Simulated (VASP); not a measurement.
# ZnO: core levels with PBE

The system is ZnO.

```xyz
2
Lattice="-0.0780 2.1601 2.1803 2.1598 -0.1104 2.2127 2.1237 2.1564 -0.0743" Properties=species:S:1:pos:R:3 pbc="T T T"
Zn    2.0369    4.2341    2.1113
O     2.1116    2.1854    2.1540
```

The cell comes from a database or a generator and needn't be the stable form of this composition.

The cell isn't the ideal one: all atoms moved at random, sigma 0.1 Å a component, cell strained at random, sigma 0.03.

| Property | Result |
| --- | --- |
| Program | VASP 6.6.1 |
| Task | core levels |
| Functional | PBE |
| Potentials or basis | VASP PAW PBE potentials, release 64 (Zn, O) |
| Cutoff | 520 eV |
| k mesh | 10 × 10 × 10 |
| Occupations | gaussian, width 0.02 eV |
| Spin | no spin polarisation |
| Further INCAR settings | ALGO = Normal; EDIFF = 1e-07 |

```yaml
Pressure: -6.1 GPa
Largest_force: 0.272 eV/Å
Band_gap_on_the_k_mesh: 0.41 eV, indirect (least direct gap 1.13 eV)
```

Forces in eV/Å, atoms in the order of the input:
```
Zn   0.013  0.272 -0.007
O   -0.013 -0.272  0.007
```

Stress tensor (GPa, compression positive):
```
-7.57  3.97  1.21
 3.97 -2.46  3.45
 1.21  3.45 -8.39
```

Levels at points of the mesh, in eV from the valence-band top:
```csv
k point,band 6,band 7,band 8,band 9,band 10,band 11,band 12,band 13
"(0.00, 0.00, 0.00)",-4.60,-1.21,-1.05,-0.72,0.41,16.30,16.62,17.39
"(0.50, 0.00, 0.00)",-4.46,-3.64,-0.16,-0.02,5.32,8.05,12.14,13.18
"(0.00, 0.50, 0.00)",-4.47,-3.71,-0.09,0.00,5.53,7.85,12.58,13.39
"(0.50, 0.50, 0.00)",-4.35,-4.17,-2.49,-1.90,3.73,9.85,11.00,14.35
"(0.00, 0.00, 0.50)",-4.44,-3.60,-0.10,-0.04,5.32,8.08,12.40,12.66
"(0.50, 0.00, 0.50)",-4.34,-4.15,-2.50,-2.19,3.78,10.05,11.09,14.19
"(0.00, 0.50, 0.50)",-4.34,-4.13,-2.54,-2.01,3.74,10.15,10.71,14.15
"(0.50, 0.50, 0.50)",-4.41,-3.43,-0.22,-0.10,4.97,8.57,11.47,11.83
```

Core levels (eV, on the scale of the bands):
```tsv
atom	levels
1 Zn	1s -9516.7, 2s -1150.1, 2p -995.8, 3s -121.7, 3p -75.9
2 O	1s -502.9
```

Wall time 2.1 min on 1 thread of Intel(R) Xeon(R) Platinum 8488C (Sapphire Rapids), on a shared host, peak memory 0.26 GiB.

A k mesh can miss the band edges.
